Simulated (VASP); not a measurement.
A run of VASP 6.6.1:

File run.py:

```python
from ase import Atoms
from ase.calculators.vasp import Vasp
from ase.dft.bandgap import bandgap

atoms = Atoms(
    ['Hf', 'S'],
    cell=[[3.3851959966, 0.0, 0.0], [-1.6925979983, 2.9316657298, 0.0], [0.0, 0.0, 3.42923596]],
    scaled_positions=[[0.0, 0.0, 0.0], [0.6666666667, 0.3333333333, 0.5]],
    pbc=True,
)
calc = Vasp(
    directory='calc',
    xc='pbe',
    pp='PBE',
    setups='recommended',
    pp_version='54',
    prec='Accurate',
    encut=520,
    ediff=1e-06,
    ismear=0,
    sigma=0.1,
    lreal=False,
    lasph=True,
    nelm=100,
    algo='Normal',
    isif=2,
    lwave=False,
    lcharg=False,
    kpts=[9, 9, 8],
    gamma=True,
)
atoms.calc = calc

print('energy (eV):', atoms.get_potential_energy())
print('free energy (eV):', atoms.get_potential_energy(force_consistent=True))
print('forces (eV/A):')
print(atoms.get_forces())
print('stress (eV/A^3, Voigt):', atoms.get_stress())
print('Fermi level (eV):', calc.get_fermi_level())
gap, top, bottom = bandgap(calc)
print('band gap (eV):', gap, 'from (spin, k, band)', top, 'to', bottom)
```

Potentials or basis: VASP PAW PBE potentials, release 54 (Hf_pv, S).

The run is started by

```bash
$ python run.py
```

Hardware: 1 thread of Intel(R) Xeon(R) Platinum 8375C CPU @ 2.90GHz (Ice Lake) (shared host).

Q: How long does it take, and how much memory?

A: Run time: 24 s on 1 thread of Intel(R) Xeon(R) Platinum 8375C CPU @ 2.90GHz (Ice Lake) (shared host), peak memory 0.17 GiB. Counts: scf iterations 12, k points 60.
